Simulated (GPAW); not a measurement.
# NiO (Fm-3m) in GPAW: settings compared

One crystal, NiO, is run at these levels: LDA, r4SCAN, vdW-DF, vdW-DF2; tasks: equation of state, band structure.

Everything below comes from runs of GPAW 26.7.0. Logs are shortened: lines on timing, memory, paths and dates and some standing lists are left out, and cuts for length are marked. The log counts tension as positive stress, the text compression.

**The experiment to reproduce.**

From “Local correlations, non-local screening, multiplets, and band formation in NiO”, 2012, arxiv:1210.6675, for a bulk crystal of NiO: band gap 4.3 eV.

The runs below are set against these values where they give the same quantity.

## Step 1: The structure

It takes space group Fm-3m (No. 225, cubic). Conventional cell: a = 4.172 Å, b = 4.172 Å, c = 4.172 Å, α = 90.00°, β = 90.00°, γ = 90.00°. Ni (site symmetry m-3m) is surrounded by 6 O at 2.09 Å. Around O (site symmetry m-3m) lie 6 Ni at 2.09 Å.

## Step 2: Equation of state, LDA, collinear spin, ferromagnetic start

Contents of run.py:

```python
from ase.eos import EquationOfState
from ase.io import Trajectory, read
from ase.units import GPa
from gpaw import GPAW, PW, setup_paths

setup_paths.insert(0, '.')

atoms = read('NiO.cif')
atoms.set_initial_magnetic_moments([1.0, 0.0])

traj = Trajectory('eos.traj', 'w')
volumes, energies = [], []
for x in [0.94, 0.96, 0.98, 1.0, 1.02, 1.04, 1.06]:
    a = atoms.copy()
    a.set_cell(atoms.cell * x**(1 / 3), scale_atoms=True)
    calc = GPAW(mode=PW(800),
                xc='LDA',
                kpts={'size': (8, 8, 8), 'gamma': True},
                occupations={'name': 'fermi-dirac', 'width': 0.05},
                setups={'Ni': 'jth', 'O': 'jth'},
                nbands=-11,
                convergence={'density': 1e-05, 'energy': 1e-05},
                maxiter=150,
                txt=f'eos-{x:.2f}.txt')
    a.calc = calc
    energies.append(a.get_potential_energy(force_consistent=True))
    volumes.append(a.get_volume())
    p = -a.get_stress()[:3].mean() / GPa
    calc.write(f'eos-{x:.2f}.gpw')
    traj.write(a)
    print(f'{x:.2f} {volumes[-1]:10.4f} A^3 {energies[-1]:14.6f} eV {p:9.3f} GPa', flush=True)

v0, e0, B = EquationOfState(volumes, energies, eos='birchmurnaghan').fit()
print(f'V0 = {v0:.4f} A^3, E0 = {e0:.6f} eV, B0 = {B / GPa:.2f} GPa')
```

Contents of NiO.cif:

```cif
data_NiO
_cell_length_a 2.94991039
_cell_length_b 2.94991039
_cell_length_c 2.94991039
_cell_angle_alpha 60.00000000
_cell_angle_beta 60.00000000
_cell_angle_gamma 60.00000000
_space_group_name_H-M_alt 'P1'
_space_group_name_Hall 'P 1'
_space_group_IT_number 1
loop_
_space_group_symop_operation_xyz
'x,y,z'
loop_
_atom_site_label
_atom_site_type_symbol
_atom_site_symmetry_multiplicity
_atom_site_Wyckoff_symbol
_atom_site_fract_x
_atom_site_fract_y
_atom_site_fract_z
_atom_site_occupancy
Ni1 Ni 1 a 0.0000000000 0.0000000000 0.0000000000 1
O1 O 1 a 0.5000000000 0.5000000000 0.5000000000 1
```

Potentials or basis: JTH PAW 2.0, LDA, pw.

On the command line:

```console
$ OMP_NUM_THREADS=1 python run.py
```

The log of the run:

```text
__  _  _
 | _ |_)|_||  |
 |__||  | ||/\| - 26.7.0

Input parameters:
  mode=PW(ecut=800.0),
  convergence={'density': 1e-05, 'energy': 1e-05},
  kpts=MonkhorstPack(size=(8, 8, 8), gamma=True),
  maxiter=150,
  nbands=-11,
  occupations=Occupations(name='fermi-dirac', width=0.05),
  setups={'Ni': 'jth', 'O': 'jth'},
  xc=XC(name='LDA')

Diagonalizing LCAO Hamiltonian
Converting LCAO to pw mode

               O

       Ni

Atoms  # Å, Bohr magnetons
|   | symbol |        x |        y |        z |    initial magnetic moments |
|---|--------|----------|----------|----------|-----------------------------|
| 0 |     Ni | 0.000000 | 0.000000 | 0.000000 | ( 0.0000,  0.0000,  1.0000) |
| 1 |      O | 2.889691 | 1.668364 | 1.179712 | ( 0.0000,  0.0000,  0.0000) |

Unit cell  # Å
| periodic |        x |        y |        z |  lengths |    angles |
|----------|----------|----------|----------|----------|-----------|
|      yes | 2.889691 | 0.000000 | 0.000000 | 2.889691 | 60.000000 |
|      yes | 1.444846 | 2.502546 | 0.000000 | 2.889691 | 60.000000 |
|      yes | 1.444846 | 0.834182 | 2.359423 | 2.889691 | 60.000000 |

Number of symmetries: 48
Symmetry operations  # r_c * U_cc + t_c -> r_c
|    | kind |            matrix            |
|----|------|------------------------------|
|  0 |  σ   |  1, 0, 0,  1, 0,-1,  1,-1, 0 |
|  1 |  C2  |  1, 0, 0,  1,-1, 0,  1, 0,-1 |
|  2 |  E   |  1, 0, 0,  0, 1, 0,  0, 0, 1 |
|  3 |  σ   |  1, 0, 0,  0, 0, 1,  0, 1, 0 |
|  4 |  C4  |  1, 0,-1,  1, 0, 0,  1,-1, 0 |
|  5 |  S6  |  1, 0,-1,  1,-1, 0,  1, 0, 0 |
|  6 |  σ   |  1, 0,-1,  0, 1,-1,  0, 0,-1 |
|  7 |  C3  |  1, 0,-1,  0, 0,-1,  0, 1,-1 |
|  8 |  S6  |  1,-1, 0,  1, 0, 0,  1, 0,-1 |
|  9 |  C4  |  1,-1, 0,  1, 0,-1,  1, 0, 0 |
| 10 |  C3  |  1,-1, 0,  0,-1, 1,  0,-1, 0 |
| 11 |  σ   |  1,-1, 0,  0,-1, 0,  0,-1, 1 |
| 12 |  σ   |  0, 1, 0,  1, 0, 0,  0, 0, 1 |
| 13 |  C4  |  0, 1, 0,  0, 1,-1, -1, 1, 0 |
| 14 |  C3  |  0, 1, 0,  0, 0, 1,  1, 0, 0 |
| 15 |  S6  |  0, 1, 0, -1, 1, 0,  0, 1,-1 |
| 16 |  C2  |  0, 1,-1,  1, 0,-1,  0, 0,-1 |
| 17 |  σ   |  0, 1,-1,  0, 1, 0, -1, 1, 0 |
| 18 |  S4  |  0, 1,-1,  0, 0,-1,  1, 0,-1 |
| 19 |  C4  |  0, 1,-1, -1, 1, 0,  0, 1, 0 |
| 20 |  C3  |  0, 0, 1,  1, 0, 0,  0, 1, 0 |
| 21 |  σ   |  0, 0, 1,  0, 1, 0,  1, 0, 0 |
| 22 |  S6  |  0, 0, 1,  0,-1, 1, -1, 0, 1 |
| 23 |  C4  |  0, 0, 1, -1, 0, 1,  0,-1, 1 |
| 24 |  S4  |  0, 0,-1,  1, 0,-1,  0, 1,-1 |
| 25 |  C3  |  0, 0,-1,  0, 1,-1,  1, 0,-1 |
| 26 |  C2  |  0, 0,-1,  0,-1, 0, -1, 0, 0 |
| 27 |  S6  |  0, 0,-1, -1, 0, 0,  0,-1, 0 |
| 28 |  S4  |  0,-1, 1,  1,-1, 0,  0,-1, 0 |
| 29 |  C4  |  0,-1, 1,  0, 0, 1, -1, 0, 1 |
| 30 |  C2  |  0,-1, 1,  0,-1, 0,  1,-1, 0 |
| 31 |  σ   |  0,-1, 1, -1, 0, 1,  0, 0, 1 |
| 32 |  C3  |  0,-1, 0,  1,-1, 0,  0,-1, 1 |
| 33 |  S6  |  0,-1, 0,  0, 0,-1, -1, 0, 0 |
| 34 |  S4  |  0,-1, 0,  0,-1, 1,  1,-1, 0 |
| 35 |  C2  |  0,-1, 0, -1, 0, 0,  0, 0,-1 |
| 36 |  C2  | -1, 1, 0,  0, 1, 0,  0, 1,-1 |
| 37 |  S6  | -1, 1, 0,  0, 1,-1,  0, 1, 0 |
| 38 |  S4  | -1, 1, 0, -1, 0, 1, -1, 0, 0 |
| 39 |  C3  | -1, 1, 0, -1, 0, 0, -1, 0, 1 |
| 40 |  S6  | -1, 0, 1,  0, 0, 1,  0,-1, 1 |
| 41 |  C2  | -1, 0, 1,  0,-1, 1,  0, 0, 1 |
| 42 |  C3  | -1, 0, 1, -1, 1, 0, -1, 0, 0 |
| 43 |  S4  | -1, 0, 1, -1, 0, 0, -1, 1, 0 |
| 44 |  C2  | -1, 0, 0,  0, 0,-1,  0,-1, 0 |
| 45 |  i   | -1, 0, 0,  0,-1, 0,  0, 0,-1 |
| 46 |  σ   | -1, 0, 0, -1, 1, 0, -1, 0, 1 |
| 47 |  C2  | -1, 0, 0, -1, 0, 1, -1, 1, 0 |

BZ-sampling:
  Number of BZ points: 512
  Number of IBZ points: 29

  Monkhorst-Pack size: [8, 8, 8]
  Monkhorst-Pack shift: [0.0625, 0.0625, 0.0625]

K-points  # in reciprocal-cell coordinates
|     |                                coordinates |     weight |
|-----|--------------------------------------------|------------|
|   0 | (  0.00000000,   0.00000000,   0.00000000) | 0.00195312 |
|   1 | (  0.12500000,   0.12500000,   0.00000000) | 0.01171875 |
|   2 | (  0.12500000,   0.12500000,   0.12500000) | 0.01562500 |
|   3 | (  0.25000000,   0.12500000,   0.12500000) | 0.02343750 |
|   4 | (  0.25000000,   0.25000000,   0.00000000) | 0.01171875 |
|   5 | (  0.25000000,   0.25000000,   0.12500000) | 0.04687500 |
|   6 | (  0.25000000,   0.25000000,   0.25000000) | 0.01562500 |
|   7 | (  0.37500000,   0.25000000,  -0.37500000) | 0.04687500 |
|   8 | (  0.37500000,   0.25000000,   0.12500000) | 0.04687500 |
|   9 | (  0.37500000,   0.25000000,   0.25000000) | 0.04687500 |
| ... |                                            |            |
|  28 | (  0.50000000,   0.50000000,   0.50000000) | 0.00781250 |

Plane wave coefficients: 893
Cutoff: 800.0 eV

Spin-components: 2 (collinear spins)
Bands:           23
Projectors:      10
Spin-degeneracy: 1
Datatype:        complex128

Parallelization:
  kpt:    1
  domain: 1
  band:   1

Density:
  Valence electrons: 24.0
  Components: 2
  Grid points: [20 20 20]
  Charge: 0.0  # |e|

Potential:
  Grid points: [20 20 20]

species:
  Ni:
    name:    Nickel
    Z:       28.0
    valence: 18
    core:    10
    charge:  0.0  # [|e|]
    compensation charges:
      type: sinc
      rc: 0.85  # [Å]
      lmax: 2
    cutoffs:
      filter: 0.96  # [Å]
      core: 0.75  # [Å]
    projectors
    | kind |    occ | energy [eV] | rcut [Å] |
    |------|--------|-------------|----------|
    |   3s |  2.000 |    -110.501 |    0.906 |
    |   4s |  2.000 |      -5.860 |    0.906 |
    |   3p |  6.000 |     -71.260 |    0.741 |
    |    p |        |      47.620 |    0.741 |
    |   3d |  8.000 |      -9.140 |    0.799 |
    |    d |        |      40.817 |    0.799 |

    Using partial waves for Ni as LCAO basis

  O:
    name:    Oxygen
    Z:       8.0
    valence: 6
    core:    2
    charge:  0.0  # [|e|]
    compensation charges:
      type: sinc
      rc: 0.64  # [Å]
      lmax: 2
    cutoffs:
      filter: 0.75  # [Å]
      core: 0.85  # [Å]
    projectors
    | kind |    occ | energy [eV] | rcut [Å] |
    |------|--------|-------------|----------|
    |   2s |  2.000 |     -23.754 |    0.749 |
    |    s |        |      27.211 |    0.749 |
    |   2p |  4.000 |      -9.198 |    0.749 |
    |    p |        |      27.211 |    0.749 |

    Using partial waves for O as LCAO basis

Reference energy: -43336.483156  # eV

eigensolver:
  PPCG
  Converge bands: occupied
  niter=2

density mixing:
  MSR1-Mixer
  Pratt-step length: 0.05
  Maximum mixing coefficient: 0.75
  Old densities: 10
  SVD Regularization: 0.005
  Good broyden scale: 1.0
  Trust region scale: 1.0
  Backstep threshold: 4.0
  History deletion threshold: 6.0
  Fourier metric: weight=20.0, sigma=0.015

occupation numbers:
  Fermi-Dirac:
    width: 0.0500  # eV

poisson solver:
  ecut: 6400.0  # eV

xc functional:
  name: None

convergence criteria:
- Maximum integral of absolute [dens]ity change: 1e-05 electrons / valence electron
- Maximum [total energy] change in last 3 cyles: 1e-05 eV / valence electron
- Maximum integral of absolute [eigenst]ate change: 4e-08 eV^2 / valence electron
maximum number of iterations: 150

SCF iterations
|iter     | |      energy | eigst |  dens |  magmom |
|---------|-|-------------|-------|-------|---------|
|iter:   1| |  -15.043347 | +0.18 |       |  +1.0008|
|iter:   2| |  -14.952626 | -2.35 | -1.17 |  +0.9895|
|iter:   3| |  -14.686396 | -1.51 | -1.20 |  +0.8339|
|iter:   4| |  -14.704685 | -2.11 | -1.67 |  +0.7715|
|iter:   5| |  -14.664646 | -2.41 | -1.75 |  +0.7509|
|iter:   6| |  -14.664687 | -4.52 | -2.16 |  +0.7109|
|iter:   7| |  -14.664710c| -6.08 | -2.94 |  +0.7066|
|iter:   8| |  -14.664671c| -6.09 | -3.23 |  +0.7012|
|iter:   9| |  -14.664649c| -7.29 | -3.93 |  +0.6996|
|iter:  10| |  -14.664624c| -7.47c| -4.20 |  +0.6977|
|iter:  11| |  -14.664617c| -8.03c| -4.60 |  +0.6971|
|iter:  12| |  -14.664617c| -9.03c| -5.41c|  +0.6971|

Converged in 12 steps
Energy contributions relative to reference atoms: (reference = -43336.483156)

Energy contributions:
  Kinetic:          -1.083053
  Coulomb:           5.193989
  Zero:             -0.647137
  External:          0.000000
  Xc:              -18.121923
  Entropy:          -0.012986
  Spinorbit:         0.000000
  ----------------------------
  Free energy:     -14.671111
  Extrapolated:    -14.664617

dipole moment: (-31.084100, -17.946414, -12.690031)  # |e|*Ang

Total magnetic moment: (0.000000, 0.000000, 0.697100)

Local magnetic moments
|        x |        y |        z |
|----------|----------|----------|
| 0.000000 | 0.000000 | 0.538432 |  # Ni   0
| 0.000000 | 0.000000 | 0.095987 |  # O    1

Fermi level: 8.627
Eigenvalues  # (at kpt = [0.000, 0.000, 0.000])
| band index |      eig [eV] | occ [0-1] |      eig [eV] | occ [0-1] |
|------------|---------------|-----------|---------------|-----------|
|          0 |       -94.069 |     1.000 |       -93.385 |     1.000 |
|        ... |               |           |               |           |
|          5 |         5.221 |     1.000 |         5.418 |     1.000 |
|          6 |         5.221 |     1.000 |         5.418 |     1.000 |
|          7 |         5.221 |     1.000 |         5.418 |     1.000 |
|          8 |         6.393 |     1.000 |         6.790 |     1.000 |
|          9 |         6.393 |     1.000 |         6.790 |     1.000 |
|         10 |         6.393 |     1.000 |         6.792 |     1.000 |
[... 8 lines left out ...]
|         19 |        32.022 |     0.000 |        32.215 |     0.000 |
|         20 |        32.022 |     0.000 |        32.215 |     0.000 |
|        ... |               |           |               |           |
|         22 |        35.226 |     0.000 |        35.478 |     0.000 |

No gap
No difference between direct/indirect transitions

Stress tensor  # eV/Ang^3
|         x |         y |         z |
|-----------|-----------|-----------|
|  0.101354 | -0.000000 | -0.000000 |
| -0.000000 |  0.101354 | -0.000000 |
| -0.000000 | -0.000000 |  0.101354 |

# Writing to eos-0.94.gpw (mode='')
```

Run time: 89 s. Hardware: 1 thread of Intel Xeon Platinum 8488C (Sapphire Rapids), shared host; peak memory 0.27 GiB.

What came out:

```yaml
Equilibrium_volume: "8.31 Å³/atom (rough: see the caveat)"
Bulk_modulus: 248 GPa (rough)
```

Energy against volume, from the lowest point:
| volume (Å³/atom) | energy (meV/atom) |
| --- | --- |
| 8.531 | 0.00 |
| 8.713 | 10.22 |
| 8.894 | 24.13 |
| 9.076 | 42.81 |
| 9.257 | 65.64 |
| 9.439 | 92.02 |
| 9.620 | 120.63 |

Caveat: the minimum lies near or beyond the end of the volumes run; the program truncates these outside data sets.

## Step 3: Equation of state, r4SCAN, collinear spin, ferromagnetic start

run.py: that of step 2 with these lines changed.

```diff
@@ -1,9 +1,15 @@
 from ase.eos import EquationOfState
-from ase.io import Trajectory, read
+from ase.io import Trajectory
+from ase.spacegroup import crystal
 from ase.units import GPa
-from gpaw import GPAW, PW, setup_paths
+from gpaw import GPAW, PW
 
-setup_paths.insert(0, '.')
-
-atoms = read('NiO.cif')
+# Ni 4a
+# O 4b
+atoms = crystal(['Ni', 'O'],
+                basis=[[0.0, 0.0, 0.0],
+                       [0.5, 0.0, 0.0]],
+                spacegroup=225, setting=1,  # Fm-3m
+                cellpar=[4.17180328, 4.17180328, 4.17180328, 90.0, 90.0, 90.0],
+                primitive_cell=True)
 atoms.set_initial_magnetic_moments([1.0, 0.0])
@@ -16,7 +22,6 @@
     calc = GPAW(mode=PW(800),
-                xc='LDA',
+                xc='MGGA_X_R4SCAN+MGGA_C_R2SCAN',
                 kpts={'size': (8, 8, 8), 'gamma': True},
                 occupations={'name': 'fermi-dirac', 'width': 0.05},
-                setups={'Ni': 'jth', 'O': 'jth'},
-                nbands=-11,
+                nbands=22,
                 convergence={'density': 1e-05, 'energy': 1e-05},
```

Potentials or basis: GPAW PAW data sets (gpaw-data 1.2.1), pw.

On the command line:

```console
$ OMP_NUM_THREADS=1 python run.py
```

The log of the run:

```text
__  _  _
 | _ |_)|_||  |
 |__||  | ||/\| - 26.7.0

Input parameters:
  mode=PW(ecut=800.0),
  convergence={'density': 1e-05, 'energy': 1e-05},
  kpts=MonkhorstPack(size=(8, 8, 8), gamma=True),
  maxiter=150,
  nbands=22,
  occupations=Occupations(name='fermi-dirac', width=0.05),
  xc=XC(name='MGGA_X_R4SCAN+MGGA_C_R2SCAN')

Diagonalizing LCAO Hamiltonian
Converting LCAO to pw mode

              O

       Ni

Atoms  # Å, Bohr magnetons
|   | symbol |        x |        y |        z |    initial magnetic moments |
|---|--------|----------|----------|----------|-----------------------------|
| 0 |     Ni | 0.000000 | 0.000000 | 0.000000 | ( 0.0000,  0.0000,  1.0000) |
| 1 |      O | 2.057710 | 2.057710 | 2.057710 | ( 0.0000,  0.0000,  0.0000) |

Unit cell  # Å
| periodic |        x |        y |        z |  lengths |    angles |
[... 227 lines left out ...]

Local magnetic moments
|        x |        y |        z |
|----------|----------|----------|
| 0.000000 | 0.000000 | 1.691960 |  # Ni   0
| 0.000000 | 0.000000 | 0.233019 |  # O    1

Fermi level: 8.755
Eigenvalues  # (at kpt = [0.000, 0.000, 0.000])
| band index |      eig [eV] | occ [0-1] |      eig [eV] | occ [0-1] |
|------------|---------------|-----------|---------------|-----------|
|          0 |       -59.077 |     1.000 |       -56.234 |     1.000 |
|        ... |               |           |               |           |
|          3 |       -13.279 |     1.000 |       -12.754 |     1.000 |
|          4 |         4.404 |     1.000 |         5.897 |     1.000 |
|          5 |         4.404 |     1.000 |         5.897 |     1.000 |
|          6 |         5.188 |     1.000 |         5.897 |     1.000 |
|          7 |         5.188 |     1.000 |         6.203 |     1.000 |
|          8 |         5.188 |     1.000 |         6.203 |     1.000 |
[... 8 lines left out ...]
|         17 |        31.980 |     0.000 |        32.713 |     0.000 |
|         18 |        31.980 |     0.000 |        32.713 |     0.000 |
|        ... |               |           |               |           |
|         21 |        35.456 |     0.000 |        36.539 |     0.000 |

Gap: 0.369 eV
Transition (v -> c):
  (s=0, k=28, n=11, [0.50, 0.50, 0.50]) -> (s=1, k=0, n=10, [0.00, 0.00, 0.00])
Direct/indirect transitions are different
Direct gap: 1.545 eV
Transition at: (s=0->1, k=17, n=11, [0.50, 0.25, 0.25])

Stress tensor  # eV/Ang^3
|         x |         y |         z |
|-----------|-----------|-----------|
| -0.105902 | -0.000000 | -0.000000 |
| -0.000000 | -0.105902 | -0.000000 |
| -0.000000 | -0.000000 | -0.105902 |

# Writing to eos-0.96.gpw (mode='')
```

Run time: 4.8 min. Hardware: 1 thread of Intel Xeon Platinum 8488C (Sapphire Rapids), shared host; peak memory 0.73 GiB.

Results:

| Property | Result |
| --- | --- |
| Equilibrium volume | 9.33 Å³/atom (rough: see the caveat) |
| Bulk modulus | 214 GPa (rough) |

Energy against volume, from the lowest point:
| volume (Å³/atom) | energy (meV/atom) |
| --- | --- |
| 8.531 | 53.61 |
| 8.713 | 30.70 |
| 8.894 | 14.52 |
| 9.076 | 4.51 |
| 9.257 | 0.00 |
| 9.439 | 0.40 |
| 9.620 | 5.21 |

Caveat: the PAW data sets were made with another functional, which shifts forces and pressure a little.

## Step 4: Band structure, vdW-DF, collinear spin, ferromagnetic start

Contents of run.py:

```python
from ase.dft.bandgap import bandgap
from ase.io import read, write
from gpaw import GPAW, PW

atoms = read('POSCAR')
atoms.set_initial_magnetic_moments([1.0, 0.0])

calc = GPAW(mode=PW(800),
            xc={'name': 'vdW-DF', 'backend': 'libvdwxc'},
            kpts={'size': (8, 8, 8), 'gamma': True},
            occupations={'name': 'fermi-dirac', 'width': 0.05},
            nbands=22,
            convergence={'density': 1e-05, 'energy': 1e-05},
            maxiter=150,
            txt='gpaw.txt')
atoms.calc = calc
energy = atoms.get_potential_energy()
forces = atoms.get_forces()
calc.write('gs.gpw')
write('result.traj', atoms)
print(f'Energy: {energy:.6f} eV')
print('Forces (eV/A):')
print(forces.round(4))
print('Moments:', calc.get_magnetic_moments().round(3))
print('Fermi level:', round(calc.get_fermi_level(), 4), 'eV')
print(f'Gap: {bandgap(calc)[0]:.4f} eV, direct: {bandgap(calc, direct=True)[0]:.4f} eV')

path = atoms.cell.bandpath('GXWKGLUWLK,UX', npoints=100, eps=1e-4)
bs_calc = calc.fixed_density(kpts=path, symmetry='off', nbands=31,
                             convergence={'bands': 'CBM+6.0', 'eigenstates': 1e-6}, txt='bands.txt')
bs = bs_calc.band_structure()
bs.write('bs.json')
print(f'Gap on the path: {bandgap(bs_calc)[0]:.4f} eV')
```

Contents of POSCAR:

```
NiO
1.0
    0.0000000000      2.0859016414      2.0859016414
    2.0859016414      0.0000000000      2.0859016414
    2.0859016414      2.0859016414      0.0000000000
Ni O
1 1
Direct
    0.0000000000      0.0000000000      0.0000000000
    0.5000000000      0.5000000000      0.5000000000
```

On the command line:

```console
$ OMP_NUM_THREADS=1 python run.py
```

It took 45 s on 1 thread of Intel Xeon Platinum 8488C (Sapphire Rapids), shared host; peak memory 0.32 GiB.

It converged, with:

```
Free energy             : -49.8358 eV
Band gap along the path : none (metal or under the smearing width)
Net moment              : 1.82 μB per cell
Site moments            : Ni +1.50; O +0.23 μB
```

Levels at the corners of the path, in eV from the Fermi level:
Spin up:
```tsv
point	band 10	band 11	band 12	band 13
Γ	-2.84	-2.84	-2.84	1.64
X	-2.32	-1.84	-1.84	6.11
W	-2.08	-1.83	-1.31	8.41
K	-1.95	-1.72	-1.25	7.75
Γ	-2.84	-2.84	-2.84	1.64
L	-1.60	0.22	0.22	5.79
U	-1.95	-1.72	-1.25	7.75
W	-2.08	-1.83	-1.31	8.41
L	-1.60	0.22	0.22	5.79
K	-1.95	-1.72	-1.25	7.75
U	-1.95	-1.72	-1.25	7.75
X	-2.32	-1.84	-1.84	6.11
```
Spin down:
| point | band 7 | band 8 | band 9 | band 10 | band 11 | band 12 | band 13 |
| --- | --- | --- | --- | --- | --- | --- | --- |
| Γ | -2.63 | -2.04 | -2.04 | -2.04 | -0.58 | -0.58 | 2.00 |
| X | -3.96 | -2.98 | -0.94 | -0.94 | -0.14 | 0.42 | 6.56 |
| W | -5.26 | -1.26 | -1.26 | -0.94 | 0.29 | 1.04 | 8.96 |
| K | -4.50 | -1.82 | -1.08 | -0.84 | 0.55 | 1.05 | 8.21 |
| Γ | -2.63 | -2.04 | -2.04 | -2.04 | -0.58 | -0.58 | 2.00 |
| L | -4.90 | -1.13 | -1.13 | -0.74 | 2.29 | 2.29 | 5.95 |
| U | -4.50 | -1.82 | -1.08 | -0.84 | 0.55 | 1.05 | 8.21 |
| W | -5.26 | -1.26 | -1.26 | -0.94 | 0.29 | 1.04 | 8.96 |
| L | -4.90 | -1.13 | -1.13 | -0.74 | 2.29 | 2.29 | 5.95 |
| K | -4.50 | -1.82 | -1.08 | -0.84 | 0.55 | 1.05 | 8.21 |
| U | -4.50 | -1.82 | -1.08 | -0.84 | 0.55 | 1.05 | 8.21 |
| X | -3.96 | -2.98 | -0.94 | -0.94 | -0.14 | 0.42 | 6.56 |

Caveat: the PAW data sets were made with another functional, which shifts forces and pressure a little; a cell with one magnetic atom can't hold antiferromagnetic order, which such compounds often take; semilocal functionals often make such compounds metallic where correlation or magnetic order opens a gap, which also shifts bond lengths.

[end of part 1 of 2]
